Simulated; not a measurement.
# HfTe2 (P-3m1): further runs, part 2 of 2

Earlier steps stand in the parts before.

### 3 Relaxation of cell and atoms, PBEsol, target pressure 5 GPa, at which the enthalpy is minimised

The input, input.yaml:

```yaml
crystal:
  lattice:
    - [3.9924001523, 0.0, 0.0]
    - [-1.9962000762, 3.457519954, 0.0]
    - [0.0, 0.0, 7.03236271]
  atoms:
    - { symbol: Hf, position: [0.0, 0.0, 0.0] }
    - { symbol: Te, position: [0.6666666667, 0.3333333333, 0.75269935] }
    - { symbol: Te, position: [0.3333333333, 0.6666666667, 0.24730065] }
kpoints:
  mp_grid: { grid: [8, 8, 4] }
scf:
  occupations: { method: fermi_dirac, width: 0.05 }
hamiltonian:
  xc: pbesol
  pseudopotentials: { kind: all_electron, lapw: { basis_error: 0.002 } }
output:
  forces: true
  stress: true
relax:
  f_tol: 0.005
  max_steps: 60
  cell: { p_target: 5 }
```

Potentials or basis: all-electron LAPW, scalar-relativistic.

Run with:

```sh
dft run input.yaml --threads 2 --pin off --max-ram 8192MiB --backend cpu --events-out ev --progress --plain --runs-dir out
```

Run time: 2.4 min. Hardware: 2 threads of Intel Xeon at 2.50GHz (Skylake/Cascade Lake), shared host; peak memory 0.55 GiB.

It converged, with:

```yaml
Free_energy: -779741.1392 eV
Relaxed_volume: 25.55 Å³/atom
Relaxed_cell: a = 3.741 Å, b = 3.741 Å, c = 6.325 Å, α = 90.00°, β = 90.00°, γ = 120.00°
Space_group_after_relaxing_to_0.05_Å: P-3m1 (No. 164)
Energy_change_on_relaxing_the_enthalpy_is_what_falls: +17.5 meV/atom
Ionic_steps: 7
Pressure_after_relaxing: 5.0 GPa
Largest_force_after_relaxing: 0.005 eV/Å
```

Forces on the atoms (eV/Å):
```
Hf   0.000  0.000  0.000
Te   0.000  0.000  0.005
Te   0.000  0.000 -0.005
```

Step by step:
| step | energy change (eV) | largest force (eV/Å) | volume (Å³) |
| --- | --- | --- | --- |
| 1 | 0.0000 | 0.0079 | 97.07 |
| 2 | -0.0159 | 0.5745 | 84.43 |
| 3 | 0.0529 | 0.0917 | 76.85 |
| 4 | 0.0801 | 0.0006 | 75.84 |
| 5 | 0.0491 | 0.0267 | 76.77 |
| 6 | 0.0527 | 0.0048 | 76.65 |
| 7 | 0.0526 | 0.0048 | 76.65 |

Final structure:
```yaml
crystal:
  lattice:
    - [3.74083, 0.00000, 0.00000]
    - [-1.87042, 3.23966, 0.00000]
    - [0.00000, 0.00000, 6.32451]
  atoms:
    - { symbol: Hf, position: [0.00000, 0.00000, 0.00000] }
    - { symbol: Te, position: [0.66667, 0.33333, 0.71342] }
    - { symbol: Te, position: [0.33333, 0.66667, 0.28658] }
```

Caveat: the volume moved by over 15 %; this functional lacks dispersion, which binds the layers, so the pressure and a relaxed spacing across them are unreliable.

### 4 Relaxation of cell and atoms, PBEsol, target pressure 10 GPa, at which the enthalpy is minimised

input.yaml: that of step 3 with these lines changed.

```diff
@@ -22,2 +22,2 @@
   max_steps: 60
-  cell: { p_target: 5 }
+  cell: { p_target: 10 }
```

Potentials or basis: all-electron LAPW, scalar-relativistic.

Run with:

```sh
dft run input.yaml --threads 2 --pin off --max-ram 8192MiB --backend cpu --events-out ev --progress --plain --runs-dir out
```

What it wrote:

```text
Warning: RAYON_NUM_THREADS=2 ignored (pool sized by the plan → 2); use --threads N
The last accepted step is kept in <dir> (removed where the run ends without a failure and the disk answers)
LAPW: plane waves up to 8.028 Å⁻¹, error target 2.0e-3 eV per atom; small_component_spin mean_spin; Te in spheres of 1.365 Å, 24 of its electrons in bands, Dirac shells []; Hf in spheres of 1.436 Å, 36 of its electrons in bands, Dirac shells [] (how accurate: hamiltonian.pseudopotentials.lapw.basis_error, Limitations)
Engine: dft, x86_64-unknown-linux-gnu
Pseudopotentials: kind: all_electron
Pseudopotential: Hf, LAPW, valence charge 36, lapw/all_electron/scalar/gaussian/Hf, Koelling and Harmon's equation, gaussian nucleus
Pseudopotential: Te, LAPW, valence charge 24, lapw/all_electron/scalar/gaussian/Te, Koelling and Harmon's equation, gaussian nucleus
Functional definition: PBEsol
  exchange = pbesol_x
  correlation = pbesol_c
Crystal: 3 atoms, lattice volume = 97.073 Å³
Basis set: ecut = 245.55769862435537 eV, 857 PW (Γ), exchange–correlation at level 2
[... 127 lines left out ...]
  E_atoms      = -779723.903876  (free atoms, spherical and without spin; not in F)
  Σ components = -779740.912185   (vs F -779740.912185, Δ=0.00e0)
  Basis errors (estimates in eV, not in F): energy 1.4e-3 per atom: plane waves 1.3e-3 (7.5e-4 summed), levels above the bands 1.4e-68, relativity 6.4e-8, radial functions 4.2e-5, core shells 3.4e-5; eigenvalues (radial functions only) 4.2e-7; not estimated: angular momenta, meshes, grids; target (lapw.basis_error) 2.0e-3; muffin-tin radii Te 1.234 Å, Hf 1.298 Å
--- Forces (eV/Å), atoms counted from 1 ---
  atom   1  Hf    -0.00000000     0.00000000     0.00000000
  atom   2  Te    -0.00000000     0.00000000     0.00300355
  atom   3  Te     0.00000000    -0.00000000    -0.00300355
  max |Σ_I F_I| component: 5.78e-19 eV/Å
--- Stress (GPa, compression-positive) ---
       10.004234      -0.000000       0.000000
       -0.000000      10.004234      -0.000000
        0.000000      -0.000000       9.980051
  P = ⅓ Tr σ = 9.9962 GPa (99.962 kbar)
--- Relaxed structure (7 steps of the walk, 7 accepted, 1 SCFs on fresh bases) ---
  F+E_penalty+E_count = -779740.91218513 eV   max|allowed force component| = 3.004e-3 eV/Å   (the final SCF, on the basis selected at the relaxed cell)
  cell:  # Å, volume = 71.6878 Å³
    - [3.6515927242801394, 2.6403229283120514e-11, 1.4966326687471312e-17]
    - [-1.8257963621629356, 3.1623720634878243, -2.9932653374942625e-17]
    - [2.6362246690827865e-17, -4.5660750669415907e-17, 6.20797358748584]
  atoms:
    - { symbol: Hf, position: [-1.8656772286741453e-34, -2.741614385656374e-35, -6.578058413701309e-19] }
    - { symbol: Te, position: [0.6666666666666666, 0.3333333333333333, 0.7061016520767947] }
    - { symbol: Te, position: [0.3333333333333333, 0.6666666666666666, 0.2938983479232053] }
```

Run time: 2.7 min. Hardware: 2 threads of Intel Xeon at 2.50GHz (Skylake/Cascade Lake), shared host; peak memory 0.55 GiB.

Results:

```yaml
Free_energy: -779740.9122 eV
Relaxed_volume: 23.90 Å³/atom
Relaxed_cell: a = 3.652 Å, b = 3.652 Å, c = 6.208 Å, α = 90.00°, β = 90.00°, γ = 120.00°
Space_group_after_relaxing_to_0.05_Å: P-3m1 (No. 164)
Energy_change_on_relaxing_the_enthalpy_is_what_falls: +93.2 meV/atom
Ionic_steps: 8
Pressure_after_relaxing: 10.0 GPa
Largest_force_after_relaxing: 0.003 eV/Å
```

Forces in eV/Å, atoms in the order of the input:
```
Hf   0.000  0.000  0.000
Te   0.000  0.000  0.003
Te   0.000  0.000 -0.003
```

The path:
```tsv
step	energy change (eV)	largest force (eV/Å)	volume (Å³)
1	0.0000	0.0079	97.07
2	0.0355	0.9450	84.13
3	0.1201	0.2331	75.22
4	0.4547	0.2352	69.41
5	0.2557	0.0503	72.10
6	0.2759	0.0139	71.75
7	0.2797	0.0030	71.69
8	0.2796	0.0030	71.69
```

Final structure:
```yaml
crystal:
  lattice:
    - [3.65159, 0.00000, 0.00000]
    - [-1.82580, 3.16237, 0.00000]
    - [0.00000, 0.00000, 6.20797]
  atoms:
    - { symbol: Hf, position: [0.00000, 0.00000, 0.00000] }
    - { symbol: Te, position: [0.66667, 0.33333, 0.70610] }
    - { symbol: Te, position: [0.33333, 0.66667, 0.29390] }
```

Caveat: the volume moved by over 15 %; this functional lacks dispersion, which binds the layers, so the pressure and a relaxed spacing across them are unreliable. The run has no spin-orbit coupling, so splittings on Hf, Te are missing.

### 5 Relaxation of cell and atoms, PBEsol, target pressure 20 GPa, at which the enthalpy is minimised

input.yaml: that of step 4 with these lines changed.

```diff
@@ -22,2 +22,2 @@
   max_steps: 60
-  cell: { p_target: 10 }
+  cell: { p_target: 20 }
```

Run with:

```sh
dft run input.yaml --threads 2 --pin off --max-ram 8192MiB --backend cpu --events-out ev --progress --plain --runs-dir out
```

Run time: 2.7 min. Hardware: 2 threads of Intel Xeon at 2.50GHz (Skylake/Cascade Lake), shared host; peak memory 0.55 GiB.

The run converged. Its results:

```
Free energy                                            : -779740.2921 eV
Relaxed volume                                         : 21.64 Å³/atom
Relaxed cell                                           : a = 3.502 Å, b = 3.502 Å, c = 6.115 Å, α = 90.00°, β = 90.00°, γ = 120.00°
Space group after relaxing (to 0.05 Å)                 : P-3m1 (No. 164)
Energy change on relaxing (the enthalpy is what falls) : +299.9 meV/atom
Ionic steps                                            : 8
Pressure after relaxing                                : 20.0 GPa
```

Step by step:
```tsv
step	energy change (eV)	largest force (eV/Å)	volume (Å³)
1	0.0000	0.0079	97.07
2	0.1022	1.2849	83.89
3	0.2864	0.8995	72.83
4	0.9466	0.1623	64.62
5	0.8531	0.0339	65.32
6	0.8959	0.0015	64.96
7	0.8997	0.0006	64.93
8	0.8997	0.0006	64.93
```

Final structure:
```xyz
3
Lattice="3.5016 0.0000 0.0000 -1.7508 3.0325 0.0000 0.0000 0.0000 6.1149" Properties=species:S:1:pos:R:3 pbc="T T T"
Hf    0.0000    0.0000    0.0000
Te    1.7508    1.0108    4.2610
Te    0.0000    2.0217    1.8539
```

Caveat: the volume moved by over 15 %; this functional lacks dispersion, which binds the layers, so the pressure and a relaxed spacing across them are unreliable. Spin-orbit coupling is left out, which matters for the levels of Hf, Te.

### 6 Relaxation of cell and atoms, PBEsol, target pressure 30 GPa, at which the enthalpy is minimised

input.yaml: that of step 5 with these lines changed.

```diff
@@ -22,2 +22,2 @@
   max_steps: 60
-  cell: { p_target: 20 }
+  cell: { p_target: 30 }
```

Potentials or basis: all-electron LAPW, scalar-relativistic.

Run with:

```sh
dft run input.yaml --threads 2 --pin off --max-ram 8192MiB --backend cpu --events-out ev --progress --plain --runs-dir out
```

It took 2.8 min on 2 threads of Intel Xeon at 2.50GHz (Skylake/Cascade Lake), shared host; peak memory 0.55 GiB.

Results (log left out):

- Free energy: -779739.6091 eV
- Relaxed volume: 20.16 Å³/atom
- Relaxed cell: a = 3.387 Å, b = 3.387 Å, c = 6.089 Å, α = 90.00°, β = 90.00°, γ = 120.00°
- Space group after relaxing (to 0.05 Å): P-3m1 (No. 164)
- Energy change on relaxing (the enthalpy is what falls): +527.6 meV/atom
- Ionic steps: 9
- Pressure after relaxing: 30.0 GPa

The path:
| step | energy change (eV) | largest force (eV/Å) | volume (Å³) |
| --- | --- | --- | --- |
| 1 | 0.0000 | 0.0079 | 97.07 |
| 2 | 0.1382 | 1.4398 | 83.79 |
| 3 | 0.4376 | 1.5808 | 72.14 |
| 4 | 1.1834 | 0.3994 | 62.96 |
| 5 | 1.7268 | 0.4239 | 59.80 |
| 6 | 1.5574 | 0.0059 | 60.63 |
| 7 | 1.5807 | 0.0028 | 60.50 |
| 8 | 1.5828 | 0.0003 | 60.49 |
| 9 | 1.5827 | 0.0003 | 60.49 |

Final structure:
```xyz
3
Lattice="3.3870 0.0000 0.0000 -1.6935 2.9332 0.0000 0.0000 0.0000 6.0890" Properties=species:S:1:pos:R:3 pbc="T T T"
Hf    0.0000    0.0000    0.0000
Te    1.6935    0.9777    4.2122
Te    0.0000    1.9555    1.8768
```

Caveat: the volume moved by over 15 %; this functional lacks dispersion, which binds the layers, so the pressure and a relaxed spacing across them are unreliable. The run has no spin-orbit coupling, so splittings on Hf, Te are missing.

### 7 Summary

```tsv
cell	pressure (GPa)
relaxed	0.0
relaxed to 5 GPa	5.0
relaxed to 10 GPa	10.0
relaxed to 20 GPa	20.0
relaxed to 30 GPa	30.0
```

Alike in all rows: task relaxation of cell and atoms; level PBEsol; potentials or basis all-electron LAPW, scalar-relativistic; no spin polarisation; k mesh 8 × 8 × 4; smearing fermi-dirac 0.05 eV; basis error allowed 0.002 eV/atom.

Caveats: this functional lacks dispersion, which binds the layers, so the pressure and a relaxed spacing across them are unreliable; the volume moved by over 15 % (some runs).

Compare energies only between runs with the same functional and basis.
